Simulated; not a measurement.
A crystal relaxed with r2SCAN+rVV10 in a PAW code has space group Pnma (No. 62) and a = 5.534 Å, b = 3.830 Å, c = 11.722 Å.

| atom | site | x | y | z |
| --- | --- | --- | --- | --- |
| Pb | 4c | 0.8902 | 0.2500 | 0.1377 |
| C | 4c | 0.6185 | 0.2500 | 0.9005 |
| Xx | 4c | 0.6725 | 0.7500 | 0.4393 |
| Xx | 4c | 0.0811 | 0.7500 | 0.3573 |

With r2SCAN the valence top lies at Γ–X (0.46 of the way from Γ) and the conduction bottom at U, 2.02 eV higher; the smallest vertical gap, at U, is 2.32 eV. The HSE06 gap is indirect, 2.51 eV (Γ–X (0.46 of the way from Γ) to U), below the direct gap of 2.87 eV at U. With PBE0 the valence top lies at Γ–X (0.46 of the way from Γ) and the conduction bottom at U, 3.19 eV higher; the smallest vertical gap, at U, is 3.57 eV. Meshes: r2SCAN 6×6×2, HSE06 4×4×2, PBE0 4×4×2. r2SCAN's ε∞ is 7.8, 4.5 and 4.9 along x, y and z.

Q: Which element is Xx?
A. Bi
B. N
C. Sb
D. P

A: B. Xx is N: a 16-atom cell of PbCN2 (Pnma) from a materials database. Around Pb lie 5 N at 2.35–2.63 Å; around C lie 2 N at 1.22–1.24 Å; around N lie 1 C at 1.24 Å and 3 Pb at 2.35–2.63 Å; around N lie 1 C at 1.22 Å and 2 Pb at 2.57 Å.

No spin polarisation and no zero-point or thermal motion.

Spin-orbit coupling is left out; in compounds of Pb, Bi, Tl or Hg it can lower a gap by up to about 1 eV, split its edges or invert the bands.

Where an edge lies off the special points, it is a point of the mesh or the k point where a search put PBE's edge or least direct gap, reused for the other functionals, whose own edges may lie a little apart.

The meshes of the hybrids are coarse, so their gaps aren't converged to the digits shown.

For a response run the program warns that the ground state's bands aren't all converged, so ε∞ carries an extra error.

Timing: 7 timed runs behind this (inputs of 16 atoms) needed 18 s to 5.2 min of wall time each (median 52 s), on one NVIDIA H100 GPU, with one thread of AMD EPYC 7R13 (Zen 3). For example: r2SCAN single point, 33 s; PBE band structure, 41 s; r2SCAN+rVV10 relaxation, 52 s; PBE0 single point, 3.1 min; HSE06 single point, 5.2 min. This isn't a like-for-like benchmark. The hosts were shared, so the times are rough. The program was a development build.
